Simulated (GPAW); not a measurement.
Ge:

```
Ge
1.0
     1.48805   -2.59469    0.00000
     1.48805    2.59469    0.00000
     0.00000    0.00000    4.72760
Ge
2
Direct
  0.33345 0.66655 0.25000
  0.66655 0.33345 0.75000
```

This isn't the form of Ge at room conditions, which is diamond.

| Property | Result |
| --- | --- |
| Program | GPAW 26.7.0 |
| Task | relaxation of cell and atoms |
| Functional | PBEsol |
| Potentials or basis | PAW data sets generated in the run's folder for this functional |
| Cutoff | 600 eV |
| Basis | pw |
| k mesh | 9 × 9 × 5 |
| Occupations | fermi-dirac, width 0.05 eV |
| Spin | no spin polarisation |

At the start: pressure -0.6 GPa; volume 18.25 Å³/atom.

Where does the relaxation end?

Over 15 steps the energy falls by 8.3 meV/atom; space group P6_3/mmc (No. 194, to 0.05 Å).

The path:
| step | energy change (eV) | largest force (eV/Å) | pressure (GPa) | volume (Å³) |
| --- | --- | --- | --- | --- |
| 1 | 0.0000 | 0.0028 | -0.59 | 36.51 |
| 2 | -0.0006 | 0.0027 | -0.47 | 36.45 |
| 3 | -0.0073 | 0.0011 | 1.32 | 35.82 |
| 4 | 0.0172 | 0.0241 | 5.14 | 34.50 |
| 5 | -0.0099 | 0.0084 | 2.23 | 35.52 |
| 6 | 0.0002 | 0.0029 | -0.76 | 36.60 |
| 7 | -0.0096 | 0.0011 | 0.76 | 36.07 |
| 8 | 0.1578 | 0.0068 | 10.73 | 33.23 |
| 9 | -0.0132 | 0.0070 | 1.54 | 35.79 |
| 10 | -0.0137 | 0.0044 | 1.01 | 35.98 |
| 11 | -0.0143 | 0.0053 | 1.05 | 35.98 |
| 12 | -0.0155 | 0.0069 | 0.84 | 36.09 |
| 13 | -0.0163 | 0.0078 | 0.39 | 36.30 |
| 14 | -0.0165 | 0.0078 | 0.06 | 36.46 |
| 15 | -0.0165 | 0.0076 | 0.00 | 36.49 |

Final structure:
```
CELL_PARAMETERS angstrom
1.47583 -2.53590 0.00000
1.47583 2.53590 0.00000
0.00000 0.00000 4.87536
ATOMIC_POSITIONS crystal
Ge 0.33334 0.66666 0.25000
Ge 0.66666 0.33334 0.75000
```

Caveat: the real-space grid changes only in steps as the cell moves.

Timing: the PBEsol cell relaxation behind this (2 atoms in its input) took 2.1 min of wall time on one thread of AMD EPYC 9R45 (Zen 5). The host was shared, so the time is rough.
